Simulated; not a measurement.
# CuO (Tenorite) (C2/c): a series of runs, part 2 of 2

The steps go on from the part before.

## (4) Relaxation of cell and atoms, revPBE+D3(BJ)

Input file input.yaml:

```yaml
crystal:
  lattice:
    - [2.34185, -1.7113, 0.0]
    - [2.34185, 1.7113, 0.0]
    - [-0.8500274268, 0.0, 5.0578693947]
  atoms:
    - { symbol: Cu, position: [0.5, 0.0, 0.5] }
    - { symbol: Cu, position: [0.0, 0.5, 0.0] }
    - { symbol: O, position: [0.4184, 0.5816, 0.75] }
    - { symbol: O, position: [0.5816, 0.4184, 0.25] }
hamiltonian:
  xc: revpbe
  pseudopotentials: { kind: paw }
  dispersion: d3bj
kpoints:
  mp_grid: { grid: [10, 10, 5] }
scf:
  occupations: { method: fermi_dirac, width: 0.05 }
output:
  forces: true
  stress: true
  write_density: true
  write_potential: true
  elf: true
  volumetric_format: npy
relax:
  f_tol: 0.01
  max_steps: 40
  cell: { stress_tol: 0.05 }
```

Started as:

```sh
dft run input.yaml --threads 2 --pin off --max-ram 5632MiB --backend cpu --events-out ev --progress --plain --runs-dir out
```

Run time: 5.6 min. Hardware: 2 threads of Intel Xeon at 2.50GHz (Skylake/Cascade Lake), shared host; peak memory 0.47 GiB.

It converged, with:

```yaml
Free_energy: -14394.5136 eV
Relaxed_volume: 10.87 Å³/atom
Relaxed_cell: a = 2.901 Å, b = 2.901 Å, c = 5.168 Å, α = 90.05°, β = 90.05°, γ = 89.59°
Space_group_after_relaxing_to_0.05_Å: P4_2/mmc (No. 131)
Energy_gained_by_relaxing: 18.4 meV/atom
Ionic_steps: 25
Pressure_after_relaxing: 0.0 GPa
Band_gap_on_the_k_mesh: none (metal or under the smearing width)
```

The path:
```csv
step,energy change (eV),largest force (eV/Å),volume (Å³)
1,0.0000,0.2142,40.54
2,-0.0083,0.1898,40.92
3,-0.0239,0.0894,41.61
4,-0.0263,0.0162,42.10
5,-0.0297,0.0012,42.10
6,-0.0295,0.0005,42.20
7,-0.0295,0.0002,42.21
8,-0.0476,0.0014,42.21
9,-0.0540,0.0035,42.72
10,-0.0546,0.0202,43.19
11,-0.0556,0.0018,43.04
12,-0.0555,0.0002,43.07
13,-0.0651,0.0007,43.07
14,-0.0679,0.0034,43.28
15,-0.0681,0.0010,43.36
16,-0.0681,0.0002,43.37
17,-0.0713,0.0009,43.37
18,-0.0722,0.0044,43.45
19,-0.0721,0.0030,43.46
20,-0.0730,0.0034,43.46
21,-0.0733,0.0018,43.46
22,-0.0732,0.0015,43.47
23,-0.0733,0.0014,43.47
24,-0.0734,0.0003,43.48
25,-0.0735,0.0002,43.48
```

Final structure:
```yaml
crystal:
  lattice:
    - [2.05221, -2.04362, 0.15824]
    - [2.05221, 2.04362, 0.15824]
    - [-0.40313, 0.00000, 5.15243]
  atoms:
    - { symbol: Cu, position: [0.50000, 0.00000, 0.50000] }
    - { symbol: Cu, position: [0.00000, 0.50000, 0.00000] }
    - { symbol: O, position: [0.49966, 0.50034, 0.75000] }
    - { symbol: O, position: [0.50034, 0.49966, 0.25000] }
```

Levels at points of the mesh, in eV from the Fermi level:
| k point | band 22 | band 23 | band 24 | band 25 | band 26 | band 27 | band 28 | band 29 |
| --- | --- | --- | --- | --- | --- | --- | --- | --- |
| (0.00, 0.00, 0.00) | -2.40 | -2.31 | -1.99 | 0.67 | 0.69 | 1.47 | 6.18 | 7.35 |
| (0.00, -0.50, 0.00) | -1.93 | -1.58 | -1.52 | 0.23 | 0.47 | 3.61 | 5.99 | 6.59 |
| (-0.50, -0.50, 0.00) | -2.35 | -1.59 | -1.19 | -1.18 | 1.17 | 2.17 | 7.15 | 9.92 |

Caveat: the plane-wave basis is chosen anew once the cell has moved, so the energies of steps on either side of that aren't comparable; the pressure holds a Pulay correction of +0.6 GPa for the finite cutoff; the run has no spin polarisation; semilocal functionals often make such compounds metallic where correlation or magnetic order opens a gap, which also shifts bond lengths; pairwise dispersion overbinds metals, which lowers pressure and volume; the PAW data sets come from PBE, with cores solved anew for the run's functional, which leaves a small shift of forces and pressure.

## (5) Relaxation of cell and atoms, revPBE+D4

input.yaml: that of step 4 with these lines changed.

```diff
@@ -13,3 +13,3 @@
   pseudopotentials: { kind: paw }
-  dispersion: d3bj
+  dispersion: d4
 kpoints:
@@ -21,6 +21,2 @@
   stress: true
-  write_density: true
-  write_potential: true
-  elf: true
-  volumetric_format: npy
 relax:
```

Started as:

```sh
dft run input.yaml --threads 2 --pin off --max-ram 5632MiB --backend cpu --events-out ev --progress --plain --runs-dir out
```

Wall time 4.7 min (2 threads of Intel Xeon at 2.50GHz (Skylake/Cascade Lake), shared host); peak memory 0.46 GiB.

Results (log left out):

| Quantity | Value |
| --- | --- |
| Free energy | -14394.7342 eV |
| Relaxed volume | 10.85 Å³/atom |
| Relaxed cell | a = 2.898 Å, b = 2.898 Å, c = 5.168 Å, α = 90.09°, β = 90.09°, γ = 89.51° |
| Space group after relaxing (to 0.05 Å) | P4_2/mmc (No. 131) |
| Energy gained by relaxing | 14.8 meV/atom |
| Ionic steps | 27 |
| Pressure after relaxing | 0.0 GPa |

Step by step:
```
step  energy change (eV)  largest force (eV/Å)  volume (Å³)
   1              0.0000                0.2085        40.54
   2             -0.0071                0.1850        40.91
   3             -0.0187                0.0771        41.76
   4             -0.0216                0.0193        41.86
   5             -0.0237                0.0003        41.97
   6             -0.0235                0.0002        42.06
   7             -0.0235                0.0001        42.06
   8             -0.0379                0.0014        42.06
   9             -0.0422                0.0007        42.52
  10             -0.0421                0.0112        42.94
  11             -0.0426                0.0002        42.86
  12             -0.0426                0.0007        42.86
  13             -0.0503                0.0000        42.86
  14             -0.0524                0.0021        43.07
  15             -0.0522                0.0037        43.28
  16             -0.0524                0.0004        43.23
  17             -0.0562                0.0017        43.23
  18             -0.0572                0.0079        43.33
  19             -0.0571                0.0043        43.35
  20             -0.0583                0.0050        43.35
  21             -0.0586                0.0008        43.38
  22             -0.0586                0.0003        43.40
  23             -0.0590                0.0000        43.40
  24             -0.0591                0.0004        43.41
  25             -0.0592                0.0005        43.41
  26             -0.0592                0.0005        43.41
  27             -0.0592                0.0006        43.41
```

Final structure:
```
CELL_PARAMETERS angstrom
2.05216 -2.04077 0.15715
2.05216 2.04077 0.15715
-0.40546 0.00000 5.15170
ATOMIC_POSITIONS crystal
Cu 0.50000 0.00000 0.50000
Cu 0.00000 0.50000 0.00000
O 0.49941 0.50059 0.75000
O 0.50059 0.49941 0.25000
```

Caveat: the plane-wave basis is chosen anew once the cell has moved, so the energies of steps on either side of that aren't comparable; the pressure holds a Pulay correction of +0.6 GPa for the finite cutoff; the run has no spin polarisation; the PAW data sets come from PBE, with cores solved anew for the run's functional, which leaves a small shift of forces and pressure. Zero-point motion and thermal expansion aren't in these numbers.

## (6) The runs side by side

| task | level | cell | smearing | gap on the mesh (eV) | pressure (GPa) | relaxed volume (Å³/atom) |
| --- | --- | --- | --- | --- | --- | --- |
| single point | PBE | as given | gaussian 0.011 eV | none | 5.7 | - |
| relaxation of cell and atoms | PBE | relaxed | fermi-dirac 0.05 eV | - | 0.0 | 11.20 |
| relaxation of cell and atoms | revPBE+D3(BJ) | relaxed | fermi-dirac 0.05 eV | none | 0.0 | 10.87 |
| relaxation of cell and atoms | revPBE+D4 | relaxed | fermi-dirac 0.05 eV | - | 0.0 | 10.85 |

Alike in all rows: potentials or basis built-in PAW; no spin polarisation; k mesh 10 × 10 × 5; cutoff (eV) 420.

Caveats: the run has no spin polarisation; the plane-wave basis is chosen anew once the cell has moved, so the energies of steps on either side of that aren't comparable (some runs); semilocal functionals often make such compounds metallic where correlation or magnetic order opens a gap, which also shifts bond lengths (some runs); the PAW data sets come from PBE, with cores solved anew for the run's functional, which leaves a small shift of forces and pressure (some runs); the volume moved by +11 % from the deposited cell, more than functionals usually miss (some runs); pairwise dispersion overbinds metals, which lowers pressure and volume (some runs).

Total energies depend on the potentials used, so only differences within one code and one set of settings carry meaning.
